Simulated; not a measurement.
**Calculated quadrupolar parameters for Na2H6PtO6**

The cell is a Materials Project structure (computed, not necessarily an observed phase).

```cif
data_Na2H6PtO6
_symmetry_space_group_name_H-M 'P-3'
_symmetry_Int_Tables_number 147
_cell_length_a 5.9177
_cell_length_b 5.9177
_cell_length_c 4.6162
_cell_angle_alpha 90.000
_cell_angle_beta 90.000
_cell_angle_gamma 120.000
loop_
_atom_site_label
_atom_site_type_symbol
_atom_site_symmetry_multiplicity
_atom_site_Wyckoff_symbol
_atom_site_fract_x
_atom_site_fract_y
_atom_site_fract_z
Na Na 2 d 0.6667 0.3333 0.9541
H H 6 g 0.1850 0.3246 0.5933
Pt Pt 1 a 0.0000 0.0000 0.0000
O O 6 g 0.2793 0.2947 0.7518
```

One atom of each set is listed.

Level of theory: DFT, r2SCAN, plane waves and PAW, scalar-relativistic, 500 eV cutoff, Γ-centred 5×5×5 k-points, Fermi–Dirac smearing 0.02 eV.

Conventions: |V_zz| ≥ |V_yy| ≥ |V_xx|, η = (V_xx − V_yy)/V_zz, C_Q = eQV_zz/h.

Na-23: I = 3/2, Q = 104.0 mb; ²H: I = 1, Q = 2.858 mb; O-17: I = 5/2, Q = -25.58 mb. Q values from Pyykkö, Mol. Phys. 116, 1328 (2018).

```tsv
site	atoms	first shell	V_zz (10²¹ V/m²)	η	C_Q (MHz)
Na	2	6 O at 2.38–2.47 Å	0.72	0.00	1.81
H	6	1 O at 0.99 Å; also 1 O at 1.92 Å	3.35	0.09	0.231
Pt	1	6 O at 2.05 Å	1.24	0.00	–
O	6	1 H at 0.99 Å, 1 Pt at 2.05 Å; also 1 H at 1.92 Å, 2 Na at 2.38–2.47 Å	-13.12	0.72	8.12
```

An axis of threefold or higher order runs through Na and Pt, so V_zz lies along it and η is zero. At H V_zz points along its bond to O (within 1°). At O V_zz stands upright on the plane of its two bonds (within 3°).

Pt has no stable isotope with a ground-state quadrupole moment in the table, so no C_Q is given.

At this cell the principal stresses reach 5 GPa in size with r2SCAN, which can matter for small gradients. The largest force is 0.6 eV/Å, so the atoms aren't at the calculated equilibrium and relaxing them would move these values. Spin–orbit coupling is left out, which by the program's warning shifts gradients at and beside heavy atoms such as Pt by some per cent, and by up to a factor of two. With these PAW files V_zz is typically within 2 to 3 % of all-electron values, but misses above 10 % occur on Pt.

The run took 23 s of wall time (23 s of CPU time) and 0.91 GiB at its peak, on 1 thread of Intel Xeon Platinum 8488C (Sapphire Rapids) (x86_64; 64 cores open to the job, memory cap 2.5 GiB, no GPU), a shared host with a load of 0.7 a core.
